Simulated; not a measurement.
The system is VO2.

```xyz
12
Lattice="5.4365 0.0000 0.0000 0.0000 4.5050 0.0000 -2.0368 0.0000 5.0376" Properties=species:S:1:pos:R:3 pbc="T T T"
V     0.8552    0.0190    1.2351
V     3.5629    2.2715    1.2837
V     2.5445    4.4860    3.8025
V    -0.1632    2.2335    3.7540
O     1.9734    1.3453    0.5085
O     2.4447    3.5978    2.0103
O     1.4263    3.1596    4.5291
O     0.9550    0.9072    3.0274
O    -1.2905    3.5964    4.5386
O     3.6718    1.3439    3.0178
O     4.6902    0.9086    0.4990
O    -0.2721    3.1611    2.0198
```

The cell is a database's computed one.

* Program: an electronic-structure code
* Task: relaxation of cell and atoms
* Functional: BLYP
* Dispersion: D4
* Potentials or basis: built-in PAW
* Cutoff: 420 eV (not typed: the program's choice for these potentials)
* k mesh: 5 × 6 × 5
* Occupations: fermi-dirac, width 0.05 eV
* Spin: collinear spin, ferromagnetic start
* Starting moments: [2.0, 2.0, 2.0, 2.0, 0.0, 0.0, 0.0, 0.0, 0.0, 0.0, 0.0, 0.0] μB

At the start: volume 10.28 Å³/atom.

Question: How do energy, volume and symmetry change on relaxing?

Answer: It ends after 11 steps and the volume is 9.87 Å³/atom (-4.0 %); space group P4_2/mnm (No. 136, to 0.05 Å); moment 3.99 μB per cell.

The path:
| step | energy change (eV) | largest force (eV/Å) | volume (Å³) |
| --- | --- | --- | --- |
| 1 | 0.0000 | 0.2576 | 123.38 |
| 2 | -0.4203 | 0.5046 | 120.37 |
| 3 | -0.5397 | 0.1777 | 117.15 |
| 4 | -0.5508 | 0.0794 | 118.40 |
| 5 | -0.5515 | 0.0411 | 118.55 |
| 6 | -0.5524 | 0.0390 | 118.55 |
| 7 | -0.5549 | 0.0052 | 118.57 |
| 8 | -0.5551 | 0.0064 | 118.55 |
| 9 | -0.5436 | 0.0064 | 118.55 |
| 10 | -0.5445 | 0.0012 | 118.47 |
| 11 | -0.5439 | 0.0012 | 118.47 |

Final structure:
```
CELL_PARAMETERS angstrom
5.37400 0.00000 -0.19118
0.00000 4.56108 0.00000
-2.19055 0.00000 4.91106
ATOMIC_POSITIONS crystal
V 0.24999 0.00004 0.25006
V 0.75001 0.50004 0.24994
V 0.75001 0.99996 0.74994
V 0.24999 0.49996 0.75006
O 0.39984 0.29954 0.10015
O 0.60016 0.79954 0.39985
O 0.60016 0.70046 0.89985
O 0.39984 0.20046 0.60015
O 0.10015 0.79952 0.89988
O 0.89985 0.29952 0.60012
O 0.89985 0.20048 0.10012
O 0.10015 0.70048 0.39988
```

Caveat: the plane-wave basis is chosen anew once the cell has moved, so the energies of steps on either side of that aren't comparable; the pressure holds a Pulay correction of +1.0 GPa for the finite cutoff; the PAW data sets come from PBE, with cores solved anew for the run's functional, which leaves a small shift of forces and pressure.

Run time: the BLYP+D4 cell relaxation behind this (12 atoms in its input) took 5.1 min (wall time) on 2 threads of Arm Neoverse V2, with a peak memory of 0.87 GiB. Launch command: `dft run input.yaml --threads 2 --pin off --max-ram 5120MiB --backend cpu --events-out ev --progress --plain --runs-dir out`. The host was shared with other jobs. The program was a development build.
